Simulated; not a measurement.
## Ba2HN: levels along high-symmetry lines

```
Ba H N
1.0
     2.01300    1.16221    6.83100
    -2.01300    1.16221    6.83100
     0.00000   -2.32441    6.83100
Ba H N
2 1 1
Direct
  0.24004 0.24004 0.24004
  0.75996 0.75996 0.75996
  0.00000 0.00000 0.00000
  0.50000 0.50000 0.50000
```

Atom numbers follow the list: Ba1, Ba2, H3, N4.

Structure: COD 4030485, as refined from experiment and not relaxed.

Spin–orbit coupling is left out, though it moves levels of the heavy atoms by tenths of an eV or more.

These are results of an electronic-structure code, DFT, PBEsol, all-electron LAPW, scalar-relativistic, not measurements.

Numerical set-up: a Γ-centred 9×9×9 k mesh, Fermi–Dirac smearing of 0.01 eV, basis error target 1 meV/atom, no spin polarisation.

Points in fractions of the reciprocal vectors of this cell: Γ (0, 0, 0), T (0.5, 0.5, 0.5), H2 (0.814, 0.186, 0.5), H0 (0.5, -0.186, 0.186), L (0.5, 0, 0), S0 (0.343, -0.343, 0), S2 (0.657, 0, 0.343), F (0.5, 0, 0.5). The path runs Γ–T–H2–H0–L–Γ–S0–S2–F. Energies are in eV from the top of the valence band; (×n) counts levels within 4 meV of each other, which need not be degenerate by symmetry.

**Question.** Is there a gap, and where are the band edges?

**Answer.** 1.00 eV, indirect from the line T (0.5, 0.5, 0.5)–H2 (0.814, 0.186, 0.5) to F (0.5, 0, 0.5).

**Question.** List the levels between -20 and 4 eV at the symmetry points.

**Answer.** 
Γ: -13.42, -11.69 (×2), -11.60, -11.57 (×2), -9.94, -2.92, -1.57, -0.71 (×2), 3.07, 3.22, 3.52 (×2)
T: -13.23, -11.97, -11.67 (×2), -11.59 (×2), -9.76, -3.01, -0.94, -0.68 (×2), 1.56, 3.29, 3.65 (×2)
H2: -13.34, -12.58, -12.48, -12.17, -11.83 (×2), -9.70, -2.47, -0.51, -0.33, -0.18, 1.81, 2.15, 3.29, 3.49
H0: -13.34, -12.58, -12.48, -12.17, -11.83 (×2), -9.70, -2.47, -0.51, -0.33, -0.18, 1.81, 2.15, 3.29, 3.49
L: -13.46, -12.66, -12.11, -11.99, -11.89, -11.74, -9.82, -2.53, -0.81, -0.37, -0.02, 1.29, 2.44, 3.11
S0: -13.34, -12.55, -12.51, -12.18, -11.84, -11.83, -9.70, -2.44, -0.53, -0.28, -0.24, 1.82, 2.22, 3.27, 3.49
S2: -13.34, -12.55, -12.51, -12.18, -11.84, -11.83, -9.70, -2.44, -0.53, -0.28, -0.24, 1.82, 2.22, 3.27, 3.49
F: -13.53, -12.75, -12.04, -12.03, -11.72, -11.69, -9.90, -2.33, -1.29, -0.45, -0.32, 1.00, 2.46, 3.91

The run behind this (4 atoms in its input) took 2 min of wall time on one thread of AMD EPYC 7R43 (Zen 3), with a peak memory of 0.67 GiB. Launch command: `dft run input.yaml --threads 1 --pin off --max-ram 4096MiB --backend cpu --events-out ev --progress --plain --runs-dir out`. The host was shared with other jobs. The program was a development build.
